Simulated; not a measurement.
One structure type, 4 elements: CaF2, HgF2, PbF2 and others

The numbers come from a DFT calculation (r2SCAN, plane waves and PAW, scalar-relativistic, 500 eV cutoff). The cells come from the COD and the Materials Project (computed, not necessarily observed phases), with the atoms as given or relaxed (PBE, cell held). Spin–orbit coupling is left out, which moves gradients at and beside heavy atoms (Ba, Hg, Pb) by some per cent and at some sites by far more. All compounds take space group Pnma with the same Wyckoff sites and nearly the same cell shape, and differ in the element M (Ca, Hg, Pb, Ba). Sites are named by their Wyckoff letter. V_zz in 10²¹ V/m².

```
 M  compound        source       cell edges (Å)  first shell of M on c  M on c: V_zz (η)
Ca      CaF2            MP  5.929, 3.564, 6.992     9 F at 2.29–2.72 Å      -1.84 (0.73)
Hg      HgF2            MP  5.986, 3.662, 7.151     9 F at 2.31–2.82 Å      -6.42 (0.54)
Pb      PbF2  COD, relaxed  6.427, 3.891, 7.636     9 F at 2.45–3.04 Å      -4.11 (0.58)
Ba      BaF2            MP  6.714, 4.053, 7.979     9 F at 2.61–3.02 Å                 ?
```

**Question.** Estimate the values withheld for BaF2.

**Answer.** Ba on c: -7.65 (0.78). As the cell grows from CaF2 to BaF2, |V_zz| mostly rises at M on c; the element changes along with the cell, so size needn't be the cause.

Timing: 4 timed runs behind this (inputs of 12 atoms) needed 23 to 52 s of wall time each, on one thread of various Arm Neoverse and Intel Xeon processors. Launch command: `dft run input.yaml --threads 1 --pin off --max-ram 2560MiB --backend cpu --events-out ev --progress --plain --runs-dir out`. The hosts were shared, so the times are rough. The program was a development build.
